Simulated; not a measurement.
**Is this MgSnO₃ structure a true minimum?**

It was relaxed at this level from a Materials Project cell.

Method: DFT PBE, scalar-relativistic, plane waves, PAW. Plane waves to 420 eV, a k mesh through Γ of 6×6×6 on the computed 10-atom cell and Gaussian smearing (0.02 eV); no spin polarisation.

The cell below (10 atoms, space group R-3 (No. 148)) is relaxed within its symmetry.

```xyz
10
Lattice="2.6646 1.5384 4.7605 -2.6646 1.5384 4.7605 0.0000 -3.0768 4.7605" Properties=species:S:1:pos:R:3 pbc="T T T"
Mg    0.0000    0.0000    5.0976
Mg    0.0000    0.0000    9.1840
Sn    0.0000    0.0000    2.1071
Sn    0.0000    0.0000   12.1744
O    -1.0647   -1.5637    5.9659
O    -0.8219    1.7039    5.9659
O    -1.8866    0.1402    8.3157
O     1.8866   -0.1402    5.9659
O     0.8219   -1.7039    8.3157
O     1.0647    1.5637    8.3157
```

For the test it was strained at random (σ = 1.5 % a component), the atoms were moved at random (σ = 0.05 Å), and all was relaxed again on a coarse 4×4×4 mesh (in the run’s order of axes) with 0.10 eV smearing, with no symmetry imposed.

Question: What happens?

Answer: It returns, within 1 meV/atom of the unmoved cell on that mesh and with the same symmetry when read at 0.1 Å (P-1 at 0.01 Å, so small strains and shifts remain). So it is stable against the distortions that fit this cell and that this random move excites. Modes that don't fit the cell aren't tested.

Wall times with 10 atoms in the input, where recorded: PBE single point, 8.8 s; PBE cell relaxation (2 runs), 87 s to 4.4 min each. They ran on one thread of Intel Xeon at 2.5 GHz (Skylake/Cascade Lake). Launch command: `dft run input.yaml --threads 1 --pin off --max-ram 2560MiB --backend cpu --events-out ev --progress --plain --runs-dir out`. This isn't a like-for-like benchmark. The hosts were shared, so the times are rough. The program was a development build.
